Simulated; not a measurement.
All numbers below come from DFT PBE, scalar-relativistic, plane waves, PAW. All cells share a 420 eV cutoff and Γ-centred k meshes spaced at most about 0.3 Å⁻¹ (about 0.25 or finer for metals, 2π included). No spin polarisation in the final relaxations.

All energies are static (0 K, no zero-point motion). Lower structures may exist.

Problem. Which of these relaxed structures of GaCu₃ is the lowest in energy?
A.

```
Ga Cu
1.0
     5.03455    0.00000    0.00000
    -2.51728    4.36005    0.00000
     0.00000    0.00000    2.58915
Ga Cu
1 3
Direct
  0.00000 0.00000 0.00000
  0.50000 0.50000 0.00000
  0.50000 0.00000 0.00000
  0.00000 0.50000 0.00000
```

B.

```
Ga Cu
1.0
     5.24763    0.00000    0.00000
    -2.62382    4.54458    0.00000
     0.00000    0.00000    4.24810
Ga Cu
2 6
Direct
  0.33333 0.66667 0.75000
  0.66667 0.33333 0.25000
  0.16523 0.33045 0.25000
  0.66955 0.83477 0.25000
  0.16523 0.83477 0.25000
  0.83477 0.66955 0.75000
  0.33045 0.16523 0.75000
  0.83477 0.16523 0.75000
```

Solution. B. It has the Ni3Sn (D0_19) type, space group P6_3/mmc (No. 194); the next, A, with space group P6/mmm (No. 191), lies 275 meV/atom higher. Counting all near atoms (those within 1.25 times the shortest distance at each site), the lowest has Ga 12, Cu 12 and the next has Ga 8, Cu 8.

The P6_3/mmc cell at 12.7 Å³/atom was relaxed from a Materials Project cell. Cells relaxed within their symmetry can be saddle points. Some candidate types were left out of the draw beforehand, so a known form may be missing.

Timing: of two of the runs behind this (PBE cell relaxation; inputs of 4 to 8 atoms), the shorter took 2.6 min of wall time and the longer 8.6 min, on one thread of Arm Neoverse V1. Launch command: `dft run input.yaml --threads 1 --pin off --max-ram 2560MiB --backend cpu --events-out ev --progress --plain --runs-dir out`. The hosts were shared with other jobs. The program was a development build.
